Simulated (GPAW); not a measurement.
## Ba: equation of state with SCAN

Crystal: Ba.

```
Ba
1.0
    -2.50650    2.50650    2.50650
     2.50650   -2.50650    2.50650
     2.50650    2.50650   -2.50650
Ba
1
Cartesian
  0.0000 0.0000 0.0000
```

| Item | Value |
| --- | --- |
| Program | GPAW 26.7.0 |
| Task | equation of state |
| Functional | SCAN |
| Potentials or basis | GPAW PAW data sets (gpaw-data 1.2.1) |
| Cutoff | 600 eV |
| Basis | pw |
| k mesh | 8 × 8 × 8 |
| Occupations | fermi-dirac, width 0.05 eV |
| Spin | no spin polarisation |

```
Equilibrium volume : 64.23 Å³/atom (rough: see the caveat)
Bulk modulus       : 8.5 GPa (rough)
```

Energy against volume, from the lowest point:
| volume (Å³/atom) | energy (meV/atom) |
| --- | --- |
| 59.209 | 12.34 |
| 60.469 | 6.67 |
| 61.729 | 2.84 |
| 62.989 | 0.64 |
| 64.249 | 0.00 |
| 65.508 | 0.72 |
| 66.768 | 2.45 |

It took 6.5 min on 1 thread of Arm Neoverse V1, with other jobs on the host, peak memory 0.81 GiB.

Caveat: the PAW data sets were made with another functional, which shifts forces and pressure a little. The run has no spin-orbit coupling, so splittings on Ba are missing.
